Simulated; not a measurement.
# WS2: the cost of one run

Program: an electronic-structure code. Level of theory: DFT PBE, scalar-relativistic, plane waves, PAW, and further levels as typed in the inputs. These are calculated values, not measurements.

The COD entry's cell or inner coordinates are ideal or old and differ from later refinements, so a difference from it is no clean test against experiment.

## 1. The system as given

Symmetry: P6_3/mmc, No. 194, hexagonal system. Conventional cell: a = 3.180 Å, b = 3.180 Å, c = 12.500 Å, α = 90.00°, β = 90.00°, γ = 120.00°. W (site symmetry -6m2) has 6 S at 2.41 Å as nearest neighbours. S (site symmetry 3m) is surrounded by 3 W at 2.41 Å.

As a file:

```cif
data_structure
_symmetry_space_group_name_H-M 'P 1'
_symmetry_Int_Tables_number 1
_cell_length_a 3.1800
_cell_length_b 3.1800
_cell_length_c 12.5000
_cell_angle_alpha 90.000
_cell_angle_beta 90.000
_cell_angle_gamma 120.000
_cell_volume 109.47
loop_
_atom_site_label
_atom_site_type_symbol
_atom_site_fract_x
_atom_site_fract_y
_atom_site_fract_z
_atom_site_occupancy
W1 W 0.33333 0.66667 0.25000 1
W2 W 0.66667 0.33333 0.75000 1
S1 S 0.33333 0.66667 0.62500 1
S2 S 0.66667 0.33333 0.12500 1
S3 S 0.33333 0.66667 0.87500 1
S4 S 0.66667 0.33333 0.37500 1
```

The structure rests on an entry of the Crystallography Open Database; cell or positions may have been set otherwise for this series.

## 2. Relaxing the atoms: WS2, no spin

Contents of input.yaml:

```yaml
crystal:
  lattice:
    - [3.18, 0.0, 0.0]
    - [-1.59, 2.753960784, 0.0]
    - [0.0, 0.0, 12.5]
  atoms:
    - { symbol: W, position: [0.3333333333, 0.6666666667, 0.25] }
    - { symbol: W, position: [0.6666666667, 0.3333333333, 0.75] }
    - { symbol: S, position: [0.3333333333, 0.6666666667, 0.625] }
    - { symbol: S, position: [0.6666666667, 0.3333333333, 0.125] }
    - { symbol: S, position: [0.3333333333, 0.6666666667, 0.875] }
    - { symbol: S, position: [0.6666666667, 0.3333333333, 0.375] }
scf:
  occupations: { method: fixed }
output:
  forces: true
  stress: true
  eigenvalues: true
kpoints:
  mp_grid: { grid: [12, 12, 3] }
hamiltonian:
  xc: pbe
relax:
  f_tol: 0.002
  max_steps: 60
```

Command:

```console
> dft run input.yaml --threads 8 --pin off --max-ram 20480MiB --backend cpu --events-out ev --progress --plain --runs-dir out
```

What time and memory should one allow on 8 threads of Arm Neoverse V2, shared host?

About 3 s, with a peak of 0.57 GiB.
